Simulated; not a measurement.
Structure: TeO₂ (P4_12_12) from a database structure, at its r2SCAN minimum. Space group P4_12_12 (No. 92), tetragonal; conventional cell a = 4.844 Å, c = 7.704 Å, 15.07 Å³ an atom. Te has 4 O at 1.88–2.13 Å; O has 2 Te at 1.88–2.13 Å.

```
Te O
1.0
     4.84450    0.00000    0.00000
     0.00000    4.84450    0.00000
     0.00000    0.00000    7.70393
Te O
4 8
Direct
  0.97009 0.97009 0.50000
  0.52991 0.47009 0.75000
  0.47009 0.52991 0.25000
  0.02991 0.02991 0.00000
  0.73808 0.86109 0.31600
  0.26192 0.13891 0.81600
  0.86109 0.73808 0.68400
  0.36109 0.76192 0.06600
  0.13891 0.26192 0.18400
  0.23808 0.63891 0.43400
  0.76192 0.36109 0.93400
  0.63891 0.23808 0.56600
```

The questions ask for values computed with a plane-wave code on this geometry. No magnetic order and no zero-point or thermal motion.

Problem. Is there a gap with PBE, and of what kind?

Solution. The PBE gap is indirect, 3.04 eV (Γ–X (0.70 of the way from Γ) to M–Γ (0.50 of the way from M)), below the direct gap of 3.12 eV at M–Γ (0.50 of the way from M).

Problem. How does the gap change from PBE to PBE+SOC (6×6×4)?

Solution. PBE+SOC gives an indirect gap of 2.96 eV, from Γ–X (0.70 of the way from Γ) to M–Γ (0.50 of the way from M); the least direct gap is 3.01 eV at k = (1/6, 1/3, 0). The gap differs by -0.08 eV from PBE's.

Problem. How does the gap change from PBE to r2SCAN (6×6×4)?

Solution. With r2SCAN the valence top lies at Γ–X (0.70 of the way from Γ) and the conduction bottom at M–Γ (0.50 of the way from M), 3.43 eV higher; the smallest vertical gap, at M–Γ (0.50 of the way from M), is 3.50 eV. The gap differs by +0.39 eV from PBE's.

Problem. What does HSE06 give for the gap (4×4×2 mesh)?

Solution. The HSE06 gap is indirect, 4.16 eV (Γ–X (0.70 of the way from Γ) to M–Γ (0.50 of the way from M)), below the direct gap of 4.22 eV at M–Γ (0.50 of the way from M). The gap differs by +1.12 eV from PBE's.

Problem. How does the gap change from PBE to PBE0 (4×4×2)?

Solution. PBE0 gives an indirect gap of 4.88 eV, from Γ–X (0.70 of the way from Γ) to M–Γ (0.50 of the way from M); the least direct gap is 4.94 eV at M–Γ (0.50 of the way from M). The gap differs by +1.84 eV from PBE's.

Problem. Relaxed again with PBEsol, is the cell stable at the zone centre, and where do its optical modes lie?

Solution. The zone-centre optical frequencies run from 62 to 723 cm⁻¹, none imaginary (the rest of the zone wasn't tested). With the long-range field the highest mode reaches 752 cm⁻¹. By the program's warning the force constants, and with them frequencies and ε⁰, aren't converged on this mesh.

Only the levels marked +SOC include spin-orbit coupling.

Where an edge lies off the special points, it is a point of the mesh or the k point where a search put PBE's edge or least direct gap, reused for the other functionals, whose own edges may lie a little apart; PBE's own value is read along its path and can be a few hundredths of an eV high.

Coordinates of k points refer to the reciprocal vectors of the primitive cell of the runs.

The meshes of the hybrids are coarse, so their gaps aren't converged to the digits shown.

For a response run the program warns that the ground state's bands aren't all converged, so ε∞ carries an extra error.

Run times: 9 timed runs behind this needed 5.5 to 72 s of wall time each (median 20 s), on one NVIDIA H100 GPU, with 2 threads of AMD EPYC 7R13 (Zen 3). Among them: r2SCAN single point (12 atoms), 5.5 s; PBE band structure (12 atoms), 5.5 s; PBE relaxation (12 atoms), 20 s; PBEsol relaxation (12 atoms), 38 s; PBEsol phonon run, 67 s; PBE0 single point (12 atoms), 72 s. This isn't a like-for-like benchmark. The hosts were shared, so the times are rough. The program was a development build.
